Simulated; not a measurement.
**Structure relaxation of V₃Ge**

These are results of an electronic-structure code, DFT PBE, scalar-relativistic, plane waves, PAW, not measurements. Cutoff 420 eV, Γ-centred k mesh, Gaussian smearing, no spin polarisation in the final step.

This is the end of a relaxation of cell and atoms.

```yaml
crystal:
  lattice:
    - [4.76267, 0.00000, 0.00000]
    - [0.00000, 4.76267, 0.00000]
    - [0.00000, 0.00000, 4.76267]
  atoms:
    - { symbol: V, position: [0.25000, 0.00000, 0.50000] }
    - { symbol: V, position: [0.50000, 0.75000, 0.00000] }
    - { symbol: V, position: [0.75000, 0.00000, 0.50000] }
    - { symbol: V, position: [0.50000, 0.25000, 0.00000] }
    - { symbol: V, position: [0.00000, 0.50000, 0.75000] }
    - { symbol: V, position: [0.00000, 0.50000, 0.25000] }
    - { symbol: Ge, position: [0.00000, 0.00000, 0.00000] }
    - { symbol: Ge, position: [0.50000, 0.50000, 0.50000] }
```

The zero of energy is the elements' standard structures at the same level; no fitted shifts are applied.

(1) What space group does it have?

(2) What is its formation energy per atom?

(3) Is it a metal?

Results:

(1) Pm-3n (No. 223). Conventional cell: a = 4.763 Å. V has 2 V at 2.38 Å, 4 Ge at 2.66 Å and 8 V at 2.92 Å; around Ge lie 12 V at 2.66 Å.

(2) -0.33 eV/atom.

(3) Yes, bands cross the Fermi level on the 8×8×8 mesh.

The final run used a 8×8×8 mesh on its 8-atom cell and 0.10 eV smearing. The k mesh leaves about 4 meV/atom of noise in metals.

Cost: 2 runs of about 0.7 core-minutes in all, on Intel Xeon 6975P-C (Granite Rapids) (shared hosts).